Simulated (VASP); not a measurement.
Write the native input for VASP 6.6.1 that does the following.

```
Task                   : relaxation of cell and atoms
Functional             : RPBE
Potentials or basis    : VASP PAW PBE potentials, release 64 (Si, C)
Cutoff                 : 600 eV
k mesh                 : 10 × 10 × 10
Occupations            : fermi-dirac, width 0.05 eV
Spin                   : no spin polarisation
Further INCAR settings : ALGO = Normal; EDIFF = 1e-06; IBRION = 2; EDIFFG = -0.01; NSW = 60; ISIF = 3
```

The structure of SiC (Moissanite 3C) lies in POSCAR:

```
SiC
1.0
    0.0000000000      2.1790000000      2.1790000000
    2.1790000000      0.0000000000      2.1790000000
    2.1790000000      2.1790000000      0.0000000000
Si C
1 1
Direct
    0.0000000000      0.0000000000      0.0000000000
    0.7500000000      0.7500000000      0.7500000000
```

One way to write it, as run:

INCAR

```
SYSTEM = SiC
PREC = Accurate ; ENCUT = 600
EDIFF = 1E-6 ; ISMEAR = -1
SIGMA = 0.05 ; LREAL = .FALSE.
LASPH = .TRUE. ; NELM = 60
ALGO = Normal ; ISIF = 3
LWAVE = .FALSE. ; LCHARG = .FALSE.
GGA = RP ; IBRION = 2
NSW = 60 ; EDIFFG = -0.01
```

KPOINTS

```
regular mesh
0
G
  10 10 10
  0 0 0
```

Potentials or basis: VASP PAW PBE potentials, release 64 (Si, C).

Launch:

```bash
$ cat potpaw_PBE.64/Si/POTCAR potpaw_PBE.64/C/POTCAR > POTCAR
$ mpirun -np 1 vasp_std > vasp.out
```

It gave:

The relaxed volume is 10.63 Å³/atom, the relaxed cell is a = 3.110 Å, b = 3.110 Å, c = 3.110 Å, α = 60.00°, β = 60.00°, γ = 60.00° and the space group after relaxing (to 0.05 Å) is F-43m (No. 216). The energy gained by relaxing is 5.1 meV/atom. The ionic steps are 3. The pressure after relaxing is 0.0 GPa. The band gap on the k mesh is 1.39 eV, indirect (least direct gap 4.51 eV).

Caveat: the PAW data sets were made with another functional, which shifts forces and pressure a little.

Wall time 11 s on 1 thread of Intel(R) Xeon(R) 6975P-C (Granite Rapids) (shared host), peak memory 0.15 GiB.
